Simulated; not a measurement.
PbO2:

```
CELL_PARAMETERS angstrom
0.00000 2.70199 2.70199
2.70199 0.00000 2.70199
2.70199 2.70199 0.00000
ATOMIC_POSITIONS crystal
Pb 0.00000 0.00000 0.00000
O 0.75000 0.75000 0.75000
O 0.25000 0.25000 0.25000
```

The cell comes from a database or a generator and needn't be the stable form of this composition.

* Program: an electronic-structure code
* Task: relaxation of cell and atoms
* Functional: r2SCAN
* Potentials or basis: all-electron LAPW, scalar-relativistic
* Basis error allowed: 0.002 eV/atom
* k mesh: 9 × 9 × 9
* Occupations: fermi-dirac, width 0.05 eV
* Spin: no spin polarisation

At the start: volume 13.15 Å³/atom.

Problem. Where does the relaxation end?

Solution. Over 5 steps the energy falls by 13.4 meV/atom and the volume is 12.54 Å³/atom (-4.7 %); space group Fm-3m (No. 225, to 0.05 Å).

Step by step:
| step | energy change (eV) | largest force (eV/Å) | volume (Å³) |
| --- | --- | --- | --- |
| 1 | 0.0000 | 0.0000 | 39.45 |
| 2 | -0.0374 | 0.0000 | 37.16 |
| 3 | -0.0402 | 0.0000 | 37.65 |
| 4 | -0.0402 | 0.0000 | 37.62 |
| 5 | -0.0402 | 0.0000 | 37.62 |

Final structure:
```
Pb O
1.0
     0.00000    2.65939    2.65939
     2.65939    0.00000    2.65939
     2.65939    2.65939    0.00000
Pb O
1 2
Direct
  0.00000 0.00000 0.00000
  0.75000 0.75000 0.75000
  0.25000 0.25000 0.25000
```

Run time: the r2SCAN cell relaxation behind this (3 atoms in its input) took 25 s (wall time) on 2 threads of Arm Neoverse V2, with a peak memory of 0.43 GiB. The command was `dft run input.yaml --threads 2 --pin off --max-ram 6144MiB --backend cpu --events-out ev --progress --plain --runs-dir out`. The host was shared, and the program was a development build.
